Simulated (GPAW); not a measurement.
# TiPt (Pm-3m) in GPAW: convergence with smearing width (eV)

Aim: find how far smearing width (eV) must go before the results for TiPt settle, at LDA. This setting moves, with any that are tied to it; all else stays.

Program: GPAW 26.7.0. These are calculated values, not measurements. Logs are shortened: lines on timing, memory, paths and dates and some standing lists are left out, and cuts for length are marked. The log counts tension as positive stress, the text compression.

## 1. The structure

The structure is cubic, space group Pm-3m (No. 221). Conventional cell: a = 3.192 Å, b = 3.192 Å, c = 3.192 Å, α = 90.00°, β = 90.00°, γ = 90.00°. Around Pt (site symmetry m-3m) lie 8 Ti at 2.76 Å. Ti (site symmetry m-3m) is surrounded by 8 Pt at 2.76 Å.

## 2. With smearing width (eV) 0.5

File run.py:

```python
from ase.dft.bandgap import bandgap
from ase.io import read, write
from ase.units import GPa
from gpaw import GPAW, PW

atoms = read('TiPt.xyz')

calc = GPAW(mode=PW(600),
            xc='LDA',
            kpts={'size': (8, 8, 8), 'gamma': True},
            occupations={'name': 'methfessel-paxton', 'width': 0.5, 'order': 1},
            nbands=27,
            convergence={'density': 1e-05, 'energy': 1e-05},
            maxiter=100,
            txt='gpaw.txt')
atoms.calc = calc
energy = atoms.get_potential_energy()
forces = atoms.get_forces()
stress = atoms.get_stress()
calc.write('gs.gpw')
write('result.traj', atoms)
print(f'Energy: {energy:.6f} eV')
print('Forces (eV/A):')
print(forces.round(4))
print('Stress (GPa):', (stress / GPa).round(3))
print('Fermi level:', round(calc.get_fermi_level(), 4), 'eV')
print(f'Gap: {bandgap(calc)[0]:.4f} eV, direct: {bandgap(calc, direct=True)[0]:.4f} eV')
```

File TiPt.xyz:

```xyz
2
Lattice="3.1920000000 0.0000000000 0.0000000000 0.0000000000 3.1920000000 0.0000000000 0.0000000000 0.0000000000 3.1920000000" Properties=species:S:1:pos:R:3 pbc="T T T"
Pt     0.0000000000      0.0000000000      0.0000000000
Ti     1.5960000000      1.5960000000      1.5960000000
```

Potentials or basis: the program's PAW data sets (release 1.2.1) made for this functional, pw.

Launch:

```console
> OMP_NUM_THREADS=1 python run.py
```

gpaw.txt:

```text
__  _  _
 | _ |_)|_||  |
 |__||  | ||/\| - 26.7.0

Input parameters:
  mode=PW(ecut=600.0),
  convergence={'density': 1e-05, 'energy': 1e-05},
  kpts=MonkhorstPack(size=(8, 8, 8), gamma=True),
  maxiter=100,
  nbands=27,
  occupations=Occupations(name='methfessel-paxton', width=0.5, order=1),
  xc=XC(name='LDA')

Diagonalizing LCAO Hamiltonian
Converting LCAO to pw mode
   .-------.
  /|       |
 * |       |
 | |  Ti   |
 | .-------.
 |/       /
 Pt------*

Atoms  # Å, Bohr magnetons
|   | symbol |        x |        y |        z |    initial magnetic moments |
|---|--------|----------|----------|----------|-----------------------------|
| 0 |     Pt | 0.000000 | 0.000000 | 0.000000 | ( 0.0000,  0.0000,  0.0000) |
| 1 |     Ti | 1.596000 | 1.596000 | 1.596000 | ( 0.0000,  0.0000,  0.0000) |

Unit cell  # Å
| periodic |        x |        y |        z |  lengths |    angles |
|----------|----------|----------|----------|----------|-----------|
|      yes | 3.192000 | 0.000000 | 0.000000 | 3.192000 | 90.000000 |
|      yes | 0.000000 | 3.192000 | 0.000000 | 3.192000 | 90.000000 |
|      yes | 0.000000 | 0.000000 | 3.192000 | 3.192000 | 90.000000 |

Number of symmetries: 48
Symmetry operations  # r_c * U_cc + t_c -> r_c
|    | kind |            matrix            |
|----|------|------------------------------|
|  0 |  E   |  1, 0, 0,  0, 1, 0,  0, 0, 1 |
|  1 |  σ   |  1, 0, 0,  0, 1, 0,  0, 0,-1 |
|  2 |  σ   |  1, 0, 0,  0, 0, 1,  0, 1, 0 |
|  3 |  C4  |  1, 0, 0,  0, 0, 1,  0,-1, 0 |
|  4 |  C4  |  1, 0, 0,  0, 0,-1,  0, 1, 0 |
|  5 |  σ   |  1, 0, 0,  0, 0,-1,  0,-1, 0 |
|  6 |  σ   |  1, 0, 0,  0,-1, 0,  0, 0, 1 |
|  7 |  C2  |  1, 0, 0,  0,-1, 0,  0, 0,-1 |
|  8 |  σ   |  0, 1, 0,  1, 0, 0,  0, 0, 1 |
|  9 |  C2  |  0, 1, 0,  1, 0, 0,  0, 0,-1 |
| 10 |  C3  |  0, 1, 0,  0, 0, 1,  1, 0, 0 |
| 11 |  S6  |  0, 1, 0,  0, 0, 1, -1, 0, 0 |
| 12 |  S6  |  0, 1, 0,  0, 0,-1,  1, 0, 0 |
| 13 |  C3  |  0, 1, 0,  0, 0,-1, -1, 0, 0 |
| 14 |  C4  |  0, 1, 0, -1, 0, 0,  0, 0, 1 |
| 15 |  S4  |  0, 1, 0, -1, 0, 0,  0, 0,-1 |
| 16 |  C3  |  0, 0, 1,  1, 0, 0,  0, 1, 0 |
| 17 |  S6  |  0, 0, 1,  1, 0, 0,  0,-1, 0 |
[... 143 lines left out ...]
  Backstep threshold: 4.0
  History deletion threshold: 6.0
  Fourier metric: weight=20.0, sigma=0.015

occupation numbers:
  Methfessel-Paxton:
    width: 0.5000  # eV
    order: 1

poisson solver:
  ecut: 4800.0  # eV

xc functional:
  name: None

convergence criteria:
- Maximum integral of absolute [dens]ity change: 1e-05 electrons / valence electron
- Maximum [total energy] change in last 3 cyles: 1e-05 eV / valence electron
- Maximum integral of absolute [eigenst]ate change: 4e-08 eV^2 / valence electron
maximum number of iterations: 100

SCF iterations
|iter     | |      energy | eigst |  dens |
|---------|-|-------------|-------|-------|
|iter:   1| |  -18.153026 | +0.09 |       |
|iter:   2| |  -17.719053 | -2.47 | -1.11 |
|iter:   3| |  -16.998809 | -2.00 | -1.19 |
|iter:   4| |  -16.813087 | -2.40 | -1.50 |
|iter:   5| |  -16.804842 | -3.75 | -2.11 |
|iter:   6| |  -16.801600 | -3.59 | -2.33 |
|iter:   7| |  -16.801751 | -5.27 | -3.26 |
|iter:   8| |  -16.801758c| -5.65 | -3.53 |
|iter:   9| |  -16.801762c| -7.16 | -4.30 |
|iter:  10| |  -16.801759c| -7.66c| -4.55 |
|iter:  11| |  -16.801759c| -8.33c| -5.27c|

Converged in 11 steps
Energy contributions relative to reference atoms: (reference = -523270.697928)

Energy contributions:
  Kinetic:          -8.496782
  Coulomb:           4.265348
  Zero:             -0.465798
  External:          0.000000
  Xc:              -12.089859
  Entropy:          -0.022002
  Spinorbit:         0.000000
  ----------------------------
  Free energy:     -16.809093
  Extrapolated:    -16.801759

dipole moment: (-11.054445, -11.054445, -11.054445)  # |e|*Ang

Fermi level: 10.232
Eigenvalues  # (at kpt = [0.000, 0.000, 0.000])
| band index |      eig [eV] | occ [0-2] |
|------------|---------------|-----------|
|          0 |       -46.792 |     2.000 |
|        ... |               |           |
|          5 |       -23.269 |     2.000 |
|          6 |       -23.269 |     2.000 |
|          7 |         1.677 |     2.000 |
|          8 |         4.694 |     2.000 |
|          9 |         4.694 |     2.000 |
|         10 |         7.262 |     2.000 |
[... 8 lines left out ...]
|         19 |        17.674 |    -0.000 |
|         20 |        17.674 |    -0.000 |
|        ... |               |           |
|         26 |        27.219 |     0.000 |

No gap
No difference between direct/indirect transitions

Forces  # eV/Ang
|        x |        y |        z |
|----------|----------|----------|
|  0.00000 |  0.00000 |  0.00000 |  # Pt   0
| -0.00000 | -0.00000 | -0.00000 |  # Ti   1

Stress tensor  # eV/Ang^3
|        x |        y |        z |
|----------|----------|----------|
| 0.084951 | 0.000000 | 0.000000 |
| 0.000000 | 0.084951 | 0.000000 |
| 0.000000 | 0.000000 | 0.084951 |

# Writing to gs.gpw (mode='')
```

Wall time 19 s (1 thread of Arm Neoverse V1, shared host); peak memory 0.16 GiB.

Results:

| Property | Result |
| --- | --- |
| Free energy | -16.8091 eV |
| Pressure | -13.6 GPa |
| Band gap on the k mesh | none (metal or under the smearing width) |

## 3. With smearing width (eV) 0.3

Changes to run.py since step 2:

```diff
@@ -10,3 +10,3 @@
             kpts={'size': (8, 8, 8), 'gamma': True},
-            occupations={'name': 'methfessel-paxton', 'width': 0.5, 'order': 1},
+            occupations={'name': 'methfessel-paxton', 'width': 0.3, 'order': 1},
             nbands=27,
```

TiPt.xyz is that of step 2.

Potentials or basis: the program's PAW data sets (release 1.2.1) made for this functional, pw.

Launch:

```console
> OMP_NUM_THREADS=1 python run.py
```

Wall time 20 s (1 thread of Arm Neoverse V1, shared host); peak memory 0.16 GiB.

Results:

| Item | Value |
| --- | --- |
| Free energy | -16.8035 eV |
| Pressure | -13.5 GPa |
| Band gap on the k mesh | none (metal or under the smearing width) |

## 4. With smearing width (eV) 0.2

Changes to run.py since step 3:

```diff
@@ -10,3 +10,3 @@
             kpts={'size': (8, 8, 8), 'gamma': True},
-            occupations={'name': 'methfessel-paxton', 'width': 0.3, 'order': 1},
+            occupations={'name': 'methfessel-paxton', 'width': 0.2, 'order': 1},
             nbands=27,
```

TiPt.xyz is that of step 3.

Launch:

```console
> OMP_NUM_THREADS=1 python run.py
```

Run time: 19 s. Hardware: 1 thread of Arm Neoverse V1, shared host; peak memory 0.16 GiB.

The run converged. Its results:

```
Free energy            : -16.8025 eV
Pressure               : -13.5 GPa
Band gap on the k mesh : none (metal or under the smearing width)
```

## 5. With smearing width (eV) 0.15

Changes to run.py since step 4:

```diff
@@ -10,3 +10,3 @@
             kpts={'size': (8, 8, 8), 'gamma': True},
-            occupations={'name': 'methfessel-paxton', 'width': 0.2, 'order': 1},
+            occupations={'name': 'methfessel-paxton', 'width': 0.15, 'order': 1},
             nbands=27,
```

TiPt.xyz is that of step 4.

Launch:

```console
> OMP_NUM_THREADS=1 python run.py
```

Wall time 19 s (1 thread of Arm Neoverse V1, shared host); peak memory 0.16 GiB.

Results (log left out):

| Quantity | Value |
| --- | --- |
| Free energy | -16.8020 eV |
| Pressure | -13.5 GPa |
| Band gap on the k mesh | none (metal or under the smearing width) |

## 6. With smearing width (eV) 0.1

Changes to run.py since step 5:

```diff
@@ -10,3 +10,3 @@
             kpts={'size': (8, 8, 8), 'gamma': True},
-            occupations={'name': 'methfessel-paxton', 'width': 0.15, 'order': 1},
+            occupations={'name': 'methfessel-paxton', 'width': 0.1, 'order': 1},
             nbands=27,
```

TiPt.xyz is that of step 5.

Potentials or basis: the program's PAW data sets (release 1.2.1) made for this functional, pw.

Launch:

```console
> OMP_NUM_THREADS=1 python run.py
```

It took 19 s on 1 thread of Arm Neoverse V1, shared host; peak memory 0.16 GiB.

The run converged. Its results:

| Item | Value |
| --- | --- |
| Free energy | -16.8018 eV |
| Pressure | -13.4 GPa |
| Band gap on the k mesh | none (metal or under the smearing width) |

## 7. With smearing width (eV) 0.05

Changes to run.py since step 6:

```diff
@@ -10,3 +10,3 @@
             kpts={'size': (8, 8, 8), 'gamma': True},
-            occupations={'name': 'methfessel-paxton', 'width': 0.1, 'order': 1},
+            occupations={'name': 'methfessel-paxton', 'width': 0.05, 'order': 1},
             nbands=27,
```

TiPt.xyz is that of step 6.

Launch:

```console
> OMP_NUM_THREADS=1 python run.py
```

It took 20 s on 1 thread of Arm Neoverse V1, shared host; peak memory 0.16 GiB.

It converged, with:

* Free energy: -16.8023 eV
* Pressure: -13.4 GPa
* Band gap on the k mesh: none (metal or under the smearing width)

## 8. With smearing width (eV) 0.025

Changes to run.py since step 7:

```diff
@@ -10,3 +10,3 @@
             kpts={'size': (8, 8, 8), 'gamma': True},
-            occupations={'name': 'methfessel-paxton', 'width': 0.05, 'order': 1},
+            occupations={'name': 'methfessel-paxton', 'width': 0.025, 'order': 1},
             nbands=27,
```

TiPt.xyz is that of step 7.

Launch:

```console
> OMP_NUM_THREADS=1 python run.py
```

It took 19 s on 1 thread of Arm Neoverse V1, shared host; peak memory 0.16 GiB.

Results (log left out):

```yaml
Free_energy: -16.8025 eV
Pressure: -13.4 GPa
Band_gap_on_the_k_mesh: none (metal or under the smearing width)
```

## 9. With smearing width (eV) 0.01

Changes to run.py since step 8:

```diff
@@ -10,3 +10,3 @@
             kpts={'size': (8, 8, 8), 'gamma': True},
-            occupations={'name': 'methfessel-paxton', 'width': 0.025, 'order': 1},
+            occupations={'name': 'methfessel-paxton', 'width': 0.01, 'order': 1},
             nbands=27,
```

TiPt.xyz is that of step 8.

Potentials or basis: the program's PAW data sets (release 1.2.1) made for this functional, pw.

Launch:

```console
> OMP_NUM_THREADS=1 python run.py
```

Run time: 19 s. Hardware: 1 thread of Arm Neoverse V1, shared host; peak memory 0.16 GiB.

Results (log left out):

| Property | Result |
| --- | --- |
| Free energy | -16.8024 eV |
| Pressure | -13.4 GPa |
| Band gap on the k mesh | none (metal or under the smearing width) |

## 10. Summary

```csv
smearing width (eV),"energy less the tightest run, at zero smearing (meV/atom)",pressure (GPa),SCF cycles,CPU time (s),peak memory (GiB)
0.5,0.34,-13.61,11,19,0.16
0.3,0.14,-13.55,12,20,0.16
0.2,0.31,-13.47,11,19,0.16
0.15,0.44,-13.45,11,19,0.16
0.1,0.31,-13.45,11,19,0.16
0.05,-0.06,-13.42,11,20,0.16
0.025,-0.03,-13.40,11,19,0.16
0.01,0.00,-13.38,11,19,0.16
```

Against the tightest run, the energy stays within 1 meV/atom from 0.5 on; the pressure stays within 0.1 GPa from 0.2 on. Narrower smearing needs a denser k mesh, so at a fixed mesh the narrowest width isn't the most accurate. The tightest run that finished is the yardstick and may itself not be fully converged.

Caveats: this smearing can pin the Fermi level at a band edge.
